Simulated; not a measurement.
**EuAl2Ge2**

The computed numbers are results of PBE with spin–orbit coupling (two-component spinors) in a plane-wave PAW code at 420 eV, Γ-centred 8×8×4 mesh, 0.05 eV Gaussian smearing; PAW files: the program's generated set soft_2.

```
CELL_PARAMETERS angstrom
4.26029 0.00000 0.00000
-2.13014 3.68952 0.00000
0.00000 0.00000 7.09253
ATOMIC_POSITIONS crystal
Eu 0.00000 0.00000 0.00000
Al 0.33333 0.66667 0.63256
Al 0.66667 0.33333 0.36744
Ge 0.33333 0.66667 0.26247
Ge 0.66667 0.33333 0.73753
```

The chain of runs began from a measured cell (COD), expanded in volume.

Magnetic state: ferromagnetic, site spin moments Eu 6.30 μB, along [001] (Cartesian), which lowers the symmetry.

The run above is the reference. The same cell was run again with other input settings; several of them aren't fit for production, so the rows show the settings' effect and aren't properties of the material.

```tsv
keys changed	outcome	ΔE (meV/atom)	P (GPa)	gap on the mesh (eV)	cell moment (μB)	largest force component (eV/Å)	SCF iterations	rough core-seconds	new warnings
none (reference)	converged	0.0	0.0	metal	6.78	0.002	–	–	–
scf.occupations.method: "gaussian" → "methfessel_paxton"; scf.occupations.width: 0.05 → 0.3; scf.mixing.algorithm: "anderson"; scf.mixing.beta: 0.5; scf.mixing.ndim: 8	converged	2.7	0.0	metal	6.79	0.006	26	260	–
basis.ecutwfc: 420 → "400 eV"; hamiltonian.xc: "pbe" → "lda"	converged	–	-4.4	metal	6.77	0.047	20	200	cutoff below recommended
kpoints.mp_grid.grid: [8, 8, 4] → [10, 10, 5]	converged	1.2	0.0	metal	6.83	0.016	22	400	–
scf.initial_density.chi_scale: 0.1	converged	0.0	0.0	metal	6.78	0.002	21	210	–
basis.ecutrho_ratio: 4 → 8; scf.mixing.algorithm: "anderson"; scf.mixing.beta: 0.3	converged	0.0	0.0	metal	6.78	0.002	25	300	–
```

These changes also left energy (to 0.1 meV/atom), pressure, gap, moment and forces as in the reference: scf.initial_density.chi_scale: 0.1; basis.ecutrho_ratio: 4 → 12 | basis.xc_grid: 2; scf.initial_density.chi_scale: 0.3.

ΔE is the energy with the smearing extrapolated to zero. It is left out where the change alters the Hamiltonian or the spin treatment. The varied runs start from atomic densities (corrected by the program's trained start where that serves), with the default search for lower states unless a row changes it, while the reference went on from a saved state, so a magnet may end in another state whatever the setting.

(1) What happens with these changes: basis.ecutwfc: 420 → "29.4 Ry"; basis.xc_grid: 1?

Answer:

(1) outcome converged, ΔE (meV/atom) 0.5, P (GPa) 0.0, gap on the mesh (eV) metal, cell moment (μB) 6.78, largest force component (eV/Å) 0.002, SCF iterations 21, rough core-seconds 200, new warnings cutoff below recommended.

Of the reference: Without a U the 4f levels of Eu lie too near the Fermi level, so their share of the states there, and what hangs on it, is overstated. Site moments are of spin, integrated over Gaussian weights of 0.5 Å, which gives about a tenth less on f atoms than spheres do. No antiparallel order was tried.

Hardware used for the timed runs behind this: 4 threads of Arm Neoverse V2. The hosts were shared, and the program was a development build.
